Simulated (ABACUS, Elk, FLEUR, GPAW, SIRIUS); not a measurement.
# Fitting the PBEsol energy curve of HfO2

```
CELL_PARAMETERS angstrom
0.00000 2.55750 2.55750
2.55750 0.00000 2.55750
2.55750 2.55750 0.00000
ATOMIC_POSITIONS crystal
Hf 0.00000 0.00000 0.00000
O 0.75000 0.75000 0.75000
O 0.25000 0.25000 0.25000
```

Measurements of this composition are mostly on another form, of space group No. 14.

The cell was scaled at fixed shape and fractions and run with SIRIUS, PseudoDojo 0.4.1 PBEsol standard (scalar relativistic), cutoff 1152 eV; PBEsol, k mesh 9 × 9 × 9 on the cell of 3 atoms, fermi-dirac occupations of 0.05 eV, no spin polarisation, no spin-orbit coupling. Energies are those that the program minimises, any entropy of the smearing included.

```tsv
V (Å³/atom)	energy over the lowest row (meV/atom)
10.4830	0.00
10.7060	1.35
10.9290	10.03
11.1521	25.26
11.3751	?
11.5982	72.72
11.8212	103.76
```

Question: Fit the third-order Birch-Murnaghan form, give V0, B0 and B′, and predict the energy left open.

Answer: With y = (V0/V)^(2/3), E = E0 + (9 V0 B0/16) [(y - 1)³ B′ + (y - 1)² (6 - 4y)]. Least squares through the rows shown give V0 = 10.5549 Å³/atom, E0 = -0.42 meV, B0 = 268.3 GPa (1 eV/Å³ = 160.218 GPa) and B′ = 4.28, with a largest miss of 0.01 meV. At V = 11.3751 the form with these constants gives 46.36 meV; the run gave 46.36 meV an atom. Other set-ups at this level, from all their volumes (Å³/atom, GPa): ABACUS, PseudoDojo NC SR 0.4.1 PBEsol standard, plane waves: V0 10.554, B0 268.3; Elk, all-electron APW+lo, large basis: V0 10.688, B0 264; FLEUR, all-electron, FLAPW: V0 10.691, B0 266.5; GPAW, PAW data sets generated for this functional: V0 10.703, B0 270.9.

Wall time with 3 atoms in the input: PBEsol equation of state in GPAW, 2.7 min on one thread. Time covers all that its run computed. The hosts were shared with other jobs.
